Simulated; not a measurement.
**Spin-resolved density of states of AlFe3 (Fm-3m)**

The source of the geometry is a structure from the Materials Project; atoms and cell stay fixed.

Settings: PBE, 9×9×9 k mesh, Fermi–Dirac smearing of 0.05 eV. LAPW is all-electron LAPW. Site moments are integrated in spheres about the atoms.

The input and its command:

```yaml
crystal:
  lattice:
    - [0.0, 2.8871421494, 2.8871421494]
    - [2.8871421494, 0.0, 2.8871421494]
    - [2.8871421494, 2.8871421494, 0.0]
  atoms:
    - { symbol: Al, position: [0.0, 0.0, 0.0] }
    - { symbol: Fe, position: [0.5, 0.5, 0.5], spin: 2.4 }
    - { symbol: Fe, position: [0.25, 0.25, 0.25], spin: 2.0 }
    - { symbol: Fe, position: [0.75, 0.75, 0.75], spin: 2.0 }
magnetization:
  spin_polarized: true
kpoints:
  mp_grid: { grid: [9, 9, 9] }
scf:
  occupations: { method: fermi_dirac, width: 0.05 }
  lower_state_search: "off"
hamiltonian:
  xc: pbe
  pseudopotentials: { kind: all_electron, lapw: { basis_error: 0.001 } }
output:
  forces: true
  stress: true
  eigenvalues: false
  populations: true
  dos: { projected: true, de: 0.1, e_range: [-8, 5] }
```

Command: `dft run input.yaml --threads 2 --pin off --max-ram 6144MiB --backend cpu --events-out ev --progress --plain --runs-dir out`

Question: Give the density of states by spin, smoothed by a Gaussian of 0.15 eV.

Answer: 
| E − E_F (eV) | majority (states/eV/cell) | minority (states/eV/cell) |
| --- | --- | --- |
| -7.00 | 0.41 | 0.37 |
| -6.75 | 0.54 | 0.45 |
| -6.50 | 0.60 | 0.48 |
| -6.25 | 0.53 | 0.48 |
| -6.00 | 0.15 | 0.41 |
| -5.75 | 0.10 | 0.13 |
| -5.50 | 0.35 | 0.11 |
| -5.25 | 1.04 | 0.23 |
| -5.00 | 1.20 | 0.51 |
| -4.75 | 0.71 | 0.91 |
| -4.50 | 0.98 | 0.75 |
| -4.25 | 1.46 | 0.50 |
| -4.00 | 2.22 | 0.64 |
| -3.75 | 2.85 | 0.72 |
| -3.50 | 2.75 | 0.77 |
| -3.25 | 3.18 | 0.98 |
| -3.00 | 4.56 | 1.24 |
| -2.75 | 3.83 | 1.78 |
| -2.50 | 3.23 | 2.16 |
| -2.25 | 3.00 | 1.41 |
| -2.00 | 3.62 | 2.16 |
| -1.75 | 3.99 | 2.22 |
| -1.50 | 4.73 | 3.73 |
| -1.25 | 5.53 | 4.94 |
| -1.00 | 3.12 | 3.73 |
| -0.75 | 3.82 | 1.87 |
| -0.50 | 3.72 | 1.55 |
| -0.25 | 1.52 | 3.27 |
| 0.00 | 0.95 | 2.86 |
| 0.25 | 0.95 | 2.33 |
| 0.50 | 0.95 | 1.89 |
| 0.75 | 0.84 | 0.95 |
| 1.00 | 0.75 | 1.37 |
| 1.25 | 0.69 | 4.32 |
| 1.50 | 0.64 | 7.18 |
| 1.75 | 0.60 | 4.64 |
| 2.00 | 0.55 | 1.77 |
| 2.25 | 0.51 | 1.36 |
| 2.50 | 0.48 | 1.08 |
| 2.75 | 0.43 | 0.93 |
| 3.00 | 0.38 | 0.83 |
| 3.25 | 0.34 | 0.72 |
| 3.50 | 0.31 | 0.64 |
| 3.75 | 0.28 | 0.58 |
| 4.00 | 0.23 | 0.51 |
| 4.25 | 0.19 | 0.43 |
| 4.50 | 0.21 | 0.38 |
Site moments (μB): Al1 -0.11, Fe2 2.43, Fe3 1.98, Fe4 1.98. Cell moment 6.07 μB.

Question: How large is the spin polarisation of the states at the Fermi level?

Answer: (N↑ − N↓)/(N↑ + N↓) = -50 %, from 0.85 and 2.52 states/eV; these are averaged over the run's smearing, not the smoothing of the table, and they move with the mesh.

Löwdin populations of d and f shells (filled inner shells left out):

```tsv
shell	up	down
Fe2 3d	4.64	2.14
Fe3 3d	4.50	2.45
Fe4 3d	4.50	2.45
```

The runs typed with the search for lower states off end where their start leads. None of this fixes the real material's magnetic order: only patterns that fit the cell were computed, at zero temperature, with a functional that can overstate moments.

Cost: the run behind this (4 atoms in its input) took 33 s of wall time on 2 threads of Arm Neoverse V2, with a peak memory of 0.66 GiB. The host was shared, so the time is rough. The program was a development build.
